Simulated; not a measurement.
Density of states of SrPd (Cmcm, a = 4.279 Å, b = 11.399 Å, c = 4.551 Å, α = 90.00°, β = 90.00°, γ = 90.00°), in states per eV and primitive cell, averaged over bins of 0.4 eV. Theory: DFT PBE, scalar-relativistic, plane waves, PAW.

Plane waves to 420 eV, a k mesh through Γ of 10×10×10 on the computed 4-atom cell and Gaussian smearing (0.10 eV); no spin polarisation.

The cell is relaxed at this level. The states (both spins) are summed by tetrahedra on a 15×15×15 mesh at the self-consistent density. Energies are bin centres; the table starts no lower than −8 eV and ends at 6 eV, or lower where the solved bands end.

It is a metal at this level.

```tsv
E − E_F (eV)	total	Pd 4d	Sr 5s	Sr 4p	Sr 4s
-4.35	0.18	0.01	0.15	0.00	0.01
-3.95	0.47	0.03	0.38	0.01	0.01
-3.55	0.91	0.15	0.63	0.01	0.01
-3.15	6.02	4.61	0.81	0.02	0.01
-2.75	13.16	12.19	0.57	0.04	0.02
-2.35	9.89	8.80	0.61	0.04	0.00
-1.95	8.37	7.27	0.60	0.03	0.00
-1.55	11.28	10.39	0.32	0.02	0.00
-1.15	4.67	3.84	0.49	0.02	0.00
-0.75	2.31	0.82	0.84	0.01	0.01
-0.35	2.31	0.41	0.65	0.01	0.01
0.05	1.01	0.13	0.23	0.00	0.00
0.45	1.54	0.12	0.47	0.01	0.01
0.85	2.23	0.12	0.57	0.01	0.01
1.25	2.47	0.10	0.39	0.00	0.01
1.65	3.30	0.08	0.18	0.00	0.00
2.05	4.68	0.10	0.10	0.00	0.00
2.45	4.59	0.11	0.06	0.00	0.00
2.85	3.24	0.09	0.02	0.00	0.00
3.25	3.06	0.08	0.01	0.00	0.00
3.65	2.28	0.05	0.01	0.00	0.00
4.05	2.01	0.04	0.01	0.00	0.00
4.45	1.40	0.02	0.01	0.00	0.00
```

The columns after the total are the main Löwdin projections on the occupied valence shells of the potentials; 1 other is left out. The rest of the total lies in those, in shells that are empty in the free atom, which aren't projected, and between the atoms.

Whether SrPd exists in this form wasn't checked.

Cost: 1 run of about 2.5 core-minutes, on AMD EPYC 7R13 Processor (Zen 3) (shared hosts).